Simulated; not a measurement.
## TiNi under changes of volume

One of the cells (13.340 Å³/atom); the others are scaled copies at fixed shape and fractional positions:

```
Ni Ti
1.0
     2.98807    0.00000    0.00000
     0.00000    2.98807    0.00000
     0.00000    0.00000    2.98807
Ni Ti
1 1
Direct
  0.00000 0.00000 0.00000
  0.50000 0.50000 0.50000
```

The cell comes from a database or a generator and needn't be the stable form of this composition.

* Program: an electronic-structure code
* Functional: r2SCAN
* Potentials or basis: built-in PAW
* Cutoff: 500 eV (not typed: the program's choice for these potentials)
* k mesh: 9 × 9 × 9
* Occupations: fermi-dirac, width 0.05 eV
* Spin: collinear spin, ferromagnetic start
* Starting moments: [1.0, 1.0] μB

```csv
volume (Å³/atom),energy over the lowest point (meV/atom),pressure (GPa),moment (μB per cell)
12.539,31.03,12.4,0.36
12.806,13.85,8.0,0.47
13.073,3.68,4.0,0.52
13.340,0.00,0.4,0.56
13.606,2.16,-2.9,0.59
13.873,9.60,-5.9,0.62
14.140,?,?,?
```

Question: What does the run at 14.140 Å³/atom give?

Answer: Energy over the lowest point 21.64 meV/atom; pressure -8.5 GPa; moment 0.67 μB per cell.

Worked out: A Birch-Murnaghan fit of order 3 (a polynomial in V^(-2/3)) to the other rows has its minimum at 13.37 Å³/atom with B0 = V·E''(V) = 174 GPa and B' = 3.7. It gives 21.92 meV/atom at 14.140 Å³/atom, against the run's 21.64, and -dE/dV = -8.8 GPa, against -8.5. A parabola through the other rows of the moment, of slope -0.0425 μB per Å³/atom there, extrapolates to 0.61 μB, against the run's 0.67.

Energies are extrapolated to zero smearing.

Caveats: the magnetic or orbital state may not be the lowest; the PAW data sets come from PBE, with cores solved anew for the run's functional, which leaves a small shift of forces and pressure.

Timing: 7 timed runs behind this (r2SCAN single point; inputs of 2 atoms) needed 8.9 to 30 s of wall time each (median 10 s), on 2 threads of Arm Neoverse V1. Launch command: `dft run input.yaml --threads 2 --pin off --max-ram 5632MiB --backend cpu --events-out ev --progress --plain --runs-dir out`. The hosts were shared with other jobs. The program was a development build.
